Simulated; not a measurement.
**Comparing structures of KSb**

These are results of an electronic-structure code, DFT PBE, scalar-relativistic, plane waves, PAW, not measurements. All cells share a 420 eV cutoff and Γ-centred k meshes spaced at most 0.3 Å⁻¹ (0.19 for metals, 2π included).

Temperature and zero-point effects are left out. The comparison covers the computed candidates alone. The k mesh leaves about 4 meV/atom of noise in metals. Spin–orbit coupling is left out.  Against the elements the lowest lies at -0.44 eV/atom.

3 of the 3 relaxed structures, chosen for unlike contacts. Contacts of a pair count up to 1.25 times its shortest distance.

```tsv
cell	type or group	contacts	shortest K–Sb (Å)	V (Å³/atom)	gap on mesh (eV)
A	MnP (K on Mn sites)	K: 6 K + 6 Sb; Sb: 6 K + 2 Sb	3.57	40.21	0.07
B	CrB (K on Cr sites)	K: 8 K + 7 Sb; Sb: 7 K + 2 Sb	3.70	40.32	0.00
C	P2_1/c	K: 8.5 K + 7 Sb; Sb: 7 K + 2 Sb	3.58	39.69	0.69
```

Ewald sums with the formal charges K +1, Sb -1 on these cells give, over the lowest: B 0.00, C 0.05, A 0.23 eV/atom.

Q: Does density functional theory give the same order, and if not, why?

A: It gives C (P2_1/c) 0, B (CrB (K on Cr sites)) 28, A (MnP (K on Mn sites)) 92 meV/atom. Electrostatics alone would pick B (CrB (K on Cr sites)); the model leaves out short-range repulsion and covalency, which must decide here.

Time and hardware: 7 of the runs behind this took 4.4 s to 6.4 min of wall time each (median 67 s), on 1 to 4 threads of various Arm Neoverse and Intel Xeon processors (where recorded). Launch command of the longest: `dft run input.yaml --threads 1 --pin off --max-ram 2560MiB --backend cpu --events-out ev --progress --plain --runs-dir out`. Some hosts were shared with other jobs. The program was a development build.
